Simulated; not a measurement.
Crystal: Mo2N.

```
Mo N
1.0
     1.44078    0.83184    5.00210
    -1.44078    0.83184    5.00210
     0.00000   -1.66367    5.00210
Mo N
2 1
Direct
  0.75711 0.75711 0.75711
  0.24289 0.24289 0.24289
  0.00000 0.00000 0.00000
```

The cell comes from a database or a generator and needn't be the stable form of this composition.

* Program: an electronic-structure code
* Task: relaxation of cell and atoms
* Functional: HSE06
* Potentials or basis: built-in PAW
* Cutoff: 420 eV (not typed: the program's choice for these potentials)
* k mesh: 6 × 6 × 6
* Occupations: fermi-dirac, width 0.05 eV
* Spin: no spin polarisation

At the start: volume 11.99 Å³/atom.

Task: How do energy, volume and symmetry change on relaxing?

Result: It ends after 5 steps and the volume is 11.70 Å³/atom (-2.4 %); space group R-3m (No. 166, to 0.05 Å).

The path:
```
step  energy change (eV)  largest force (eV/Å)  volume (Å³)
   1              0.0000                0.2027        35.97
   2             -0.0248                0.0235        35.15
   3             -0.0250                0.0033        35.10
   4             -0.0250                0.0004        35.10
   5             -0.0239                0.0004        35.10
```

Final structure:
```
CELL_PARAMETERS angstrom
1.42739 0.82410 4.97355
-1.42739 0.82410 4.97355
0.00000 -1.64820 4.97355
ATOMIC_POSITIONS crystal
Mo 0.75696 0.75696 0.75696
Mo 0.24304 0.24304 0.24304
N 0.00000 0.00000 0.00000
```

Caveat: the k mesh is coarse (spacing up to 0.43 Å⁻¹), so the values aren't converged, least of all with exact exchange; the plane-wave basis is chosen anew once the cell has moved, so the energies of steps on either side of that aren't comparable; the PAW data sets come from PBE, with cores solved anew for the run's functional, which leaves a small shift of forces and pressure.

Run time: the HSE06 cell relaxation behind this (3 atoms in its input) took 2.5 min (wall time) on one NVIDIA H100 GPU, with 2 threads of AMD EPYC 7R13 (Zen 3). The host was shared, so the time is rough. The program was a development build.
